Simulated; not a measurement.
Input file:

```yaml
crystal:
  lattice:
    - [1.8432099351, 1.0641777522, 3.2911330625]
    - [-1.8432099351, 1.0641777522, 3.2911330625]
    - [0.0, -2.1283555044, 3.2911330625]
  atoms:
    - { symbol: "N", position: [0.76803116, 0.76803116, 0.76803116] }
    - { symbol: Bi, position: [0.23196749, 0.23196749, 0.23196749] }
basis:
  ecutwfc: 420
kpoints:
  mp_grid: { grid: [12, 12, 12] }
hamiltonian:
  xc: pbesol
scf:
  occupations: { method: gaussian, width: 0.02 }
output:
  forces: true
  stress: true
  eigenvalues: true
  populations: true
```

It can be run as
```bash
dft run input.yaml --threads 1 --pin off --backend cpu --events-out ev --progress --plain --runs-dir out  # memory cap (--max-ram) not shown
```

All numbers below come from an electronic-structure code, DFT PBEsol, scalar-relativistic, plane waves, PAW.

From the run's log, abridged:

```
Pseudopotentials: kind: paw
Pseudopotential: N, paw, valence charge 5, recommended cutoff 420 eV (normal)
Pseudopotential: Bi, paw, valence charge 15, recommended cutoff 420 eV (normal)
Functional definition: PBEsol
Crystal: 2 atoms, lattice volume = 38.733 Å³
Basis set: ecut = 420 eV, 767 PW (Γ), exchange–correlation on 54×54×54 points (8 copies of the dense FFT grid, shifted against one another)
Bands: 14, of which v1, the nominal top of the filled ones, is band 10 counted from 1 (9 counted from 0)
Symmetry: 6 space group operations
Space group: R3m (ITA 160), of the structure as read, at distance tolerance 3.4e-5 Å
k-points: 189 of 1728 (time reversal used)
Initial density: superposition of atomic densities (neutral atoms: chi_scale 0, normalization atom), corrected by the library's trained network
Initial wavefunctions: pseudopotential atomic-orbital guess
Functional: x = pbesol(κ = 0.804, μ = 0.12345679), c = pbesol(β = 0.046)
SCF iter   1: F=—  HF=-12619.007332 eV  |F-HF|=—  |Δ(HF+E_count)|=         —  Δρ=1.74e-2  dr2=1.55e-1  ethr=1.77e-3  ⟨swp⟩=6.1  Hψ=13912  notcnv=0
SCF iter   2: F=—  HF=-12618.984595 eV  |F-HF|=—  |Δ(HF+E_count)|=   2.27e-2  Δρ=7.48e-3  dr2=3.10e-2  ethr=7.76e-4  ⟨swp⟩=1.9  Hψ=4546  notcnv=0
SCF iter   3: F=—  HF=-12618.979284 eV  |F-HF|=—  |Δ(HF+E_count)|=   5.31e-3  Δρ=1.07e-3  dr2=4.94e-4  ethr=1.55e-4  ⟨swp⟩=2.0  Hψ=3520  notcnv=0
SCF iter   4: F=—  HF=-12618.979319 eV  |F-HF|=—  |Δ(HF+E_count)|=   3.46e-5  Δρ=3.15e-4  dr2=2.78e-5  ethr=2.47e-6  ⟨swp⟩=3.0  Hψ=4515  notcnv=0
SCF iter   5: F=—  HF=-12618.979329 eV  |F-HF|=—  |Δ(HF+E_count)|=   1.02e-5  Δρ=6.67e-5  dr2=9.95e-7  ethr=1.39e-7  ⟨swp⟩=2.0  Hψ=4532  notcnv=0
SCF iter   6: F=-12618.979330 eV  HF=-12618.979330 eV  |F-HF|=5.48e-8  |Δ(HF+E_count)|=   8.27e-7  Δρ=1.64e-5  dr2=4.29e-8  ethr=5.00e-10  ⟨swp⟩=6.8  Hψ=13455  notcnv=0
SCF 1 converged in 6 iterations: F = -12618.979330 eV  dr2 = 4.29e-8
SCF converged after 6 iterations
Free energy (F): -12618.979330 eV
Harris-Foulkes:  -12618.979330 eV  (|F-HF|=5.48e-8)
Internal energy: -12618.979330 eV  (E = F + TS)
E sigma→0 (E₀):  -12618.979330 eV
Entropy (-TS):    0.000000 eV ( 0.000 meV/atom)
Fermi energy:    10.399236 eV
--- Per-component energies (eV) ---
  E_band       = -80.451648
  E_kinetic    = 422.848942
  E_local      = -1543.171732  (includes V_loc(G=0)·N_el)
  E_nonlocal   = 610.325181
  E_hartree    = 476.185813
  E_xc         = -208.028895
  E_vxc        = -217.631752  (∫ρ·V_xc dr)
  E_paw        = -10630.586187  (= ΣΔE_a)
  E_vpaw       = -305.192961  (= ΣTr[D̂ρ^β])
  E_aug_tail   = -0.000389  (compensation charges beyond the density's cutoff)
  E_ewald      = -1746.669915
  E_core_change = 0.117851  (= ΣΔE_core)
  E_smearing   =  0.000000  (= −TS)
--- Forces (eV/Å), atoms counted from 1 ---
  atom   1  N      0.00000000     0.00000000     0.92478143
  atom   2  Bi     0.00000000     0.00000000    -0.92486033
--- Stress (GPa, compression-positive) ---
      -11.833676       0.000000       0.000000
        0.000000     -11.833676       0.000000
        0.000000       0.000000     -14.692419
  P = ⅓ Tr σ = -12.7866 GPa (-127.866 kbar)
--- Band table (eV; the first three rows and the last of 189) ---
  k-point 0: bands = ["-12.4184", "-12.4158", "-12.4158", "-12.3511", "-12.3511", "-4.8614", "2.7569", "8.5314", "8.8640", "8.8640", "14.8020", "15.8451", "15.8451", "19.4290"]
  k-point 1: bands = ["-12.4177", "-12.4136", "-12.4105", "-12.3530", "-12.3525", "-4.7706", "2.6062", "8.5670", "8.8577", "8.8850", "14.6040", "15.2456", "15.6180", "18.8705"]
  k-point 2: bands = ["-12.4206", "-12.4038", "-12.3965", "-12.3570", "-12.3557", "-4.5026", "2.1781", "8.6169", "8.8419", "8.9819", "13.6478", "14.5533", "15.0675", "18.2591"]
  k-point 188: bands = ["-12.4182", "-12.4182", "-12.4062", "-12.3311", "-12.3311", "-3.3078", "-0.1250", "9.2170", "9.2170", "9.4780", "11.5173", "13.5537", "13.5537", "18.9678"]
--- Löwdin populations: 2 sites ---
  site symbol q [e]
     0      N      5.8418
     1     Bi     14.0833
  spilling = 0.003742 (of n_electrons = 20.000000)
```

Self-consistency was reached.

Spin–orbit coupling is left out, which can shift energies with elements as heavy as these.

The PBEsol single point behind this (2 atoms in its input) took 7.8 s of wall time on one thread (processor not recorded). The program was a development build.
